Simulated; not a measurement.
Simulated. Plane-wave DFT: an element X is put into a periodic supercell of the crystal below and the atoms relax. X is one of the candidates, and is told by the neutral defect's formation energy over the elements (uncorrected), its moments where the run had spin, and its relaxed neighbours, eight at most.

```
cell
1.0
     5.6799   -2.4198    0.0490
     5.6799    2.4198    0.0490
    -5.2400    0.0000    5.7312
Ag Eu Sn
2 2 2
Direct
  0.8377 0.8377 0.2896
  0.1623 0.1623 0.7104
  0.4597 0.4597 0.7023
  0.5403 0.5403 0.2977
  0.1656 0.1656 0.1114
  0.8344 0.8344 0.8886
```

| quantity | value |
| --- | --- |
| host atoms in supercell | 24 |
| functional | PBE |
| wave cutoff | 420 eV |
| k mesh | 3, 3, 3 |
| k shift | 0, 0, 0 mesh steps |
| gaussian smearing | 0.05 eV |
| start displacement | 0 angstrom |
| electrons started on | no chosen atoms |
| candidate elements | O, Na, Ca, Sc, Br, Hf |
| found formation energy | 0.115 eV |
| found moment change of cell | -6.89 muB |
| found absolute moment of cell | 49.12 muB |
| found largest move from host sites | 0.031 angstrom |
| found added atom moment | 0.01 muB |

```json
{"supercell vector": "A", "supercell times a (host cell vectors)": "-1", "supercell times b (host cell vectors)": "1", "supercell times c (host cell vectors)": "1"}
{"supercell vector": "B", "supercell times a (host cell vectors)": "-1", "supercell times b (host cell vectors)": "1", "supercell times c (host cell vectors)": "-1"}
{"supercell vector": "C", "supercell times a (host cell vectors)": "0", "supercell times b (host cell vectors)": "-2", "supercell times c (host cell vectors)": "-1"}
```

```csv
change element,change kind,change place a (host cell vectors),change place b (host cell vectors),change place c (host cell vectors)
X,on Eu,-0.5403,0.4597,-0.2977
```

| found neighbour element | found neighbour distance (angstrom) |
| --- | --- |
| Ag | 3.298 |
| Ag | 3.298 |
| Ag | 3.382 |
| Sn | 3.386 |
| Sn | 3.386 |
| Sn | 3.422 |
| Ag | 3.471 |
| Ag | 3.471 |

**Question.** Which element is X?

**Answer.** Ca.

Caveats: 4f shell without a U, which puts 4f levels too near the Fermi level; the atoms kept the symmetry of the start, so a distorted state could lie lower; open f or d shells may hold a state above the lowest; the supercell is small.

Wall time of the runs: PBE single point (24 atoms), 1.8 min; PBE cell relaxation (6 atoms), 2.4 min; PBE relaxation (24 atoms), 8.6 min. They ran on 8 threads of Arm Neoverse V1. Launch command: `dft run input.yaml --threads 8 --pin off --max-ram 14336MiB --backend cpu --events-out ev --progress --plain --runs-dir out`. Each time covers all that its run computed. The machines were shared with other jobs. The program was a development build.
